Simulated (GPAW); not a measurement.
This GPAW 26.7.0 run on ScF3 needs a look.

run.py

```python
from ase.dft.bandgap import bandgap
from ase.io import read, write
from ase.units import GPa
from gpaw import GPAW, PW

atoms = read('POSCAR')

calc = GPAW(mode=PW(800),
            h=0.18,
            gpts=(24, 24, 24),
            xc='revPBE',
            kpts={'size': (7, 7, 7), 'gamma': True},
            occupations={'name': 'fermi-dirac', 'width': 0.05},
            nbands=30,
            convergence={'density': 1e-05, 'forces': 0.0001},
            maxiter=75,
            txt='gpaw.txt')
atoms.calc = calc
energy = atoms.get_potential_energy()
forces = atoms.get_forces()
stress = atoms.get_stress()
calc.write('gs.gpw')
write('result.traj', atoms)
print(f'Energy: {energy:.6f} eV')
print('Forces (eV/A):')
print(forces.round(4))
print('Stress (GPa):', (stress / GPa).round(3))
print('Fermi level:', round(calc.get_fermi_level(), 4), 'eV')
print(f'Gap: {bandgap(calc)[0]:.4f} eV, direct: {bandgap(calc, direct=True)[0]:.4f} eV')
```

The input POSCAR:

```
ScF3
1.0
    4.0124500000      0.0000000000      0.0000000000
    0.0000000000      4.0124500000      0.0000000000
    0.0000000000      0.0000000000      4.0124500000
Sc F
1 3
Direct
    0.0000000000      0.0000000000      0.0000000000
    0.0000000000      0.0000000000      0.5000000000
    0.0000000000      0.5000000000      0.0000000000
    0.5000000000      0.0000000000      0.0000000000
```

Potentials or basis: the program's PAW data sets (release 1.2.1) made for this functional, pw.

The run is started by

```sh
$ OMP_NUM_THREADS=1 python run.py
```

gpaw.txt:

```text
ValueError: You can't use both "gpts" and "h"!
```

Diagnose the run.

The program refused the input. The input holds a flaw that was put in on purpose: grid spacing and grid points both typed (gpts = 24 × 24 × 24).

Cost: the revPBE single point behind this (4 atoms in its input) lasted 0.71 s of wall time on one thread of Arm Neoverse V2. The host was shared, so the time is rough.
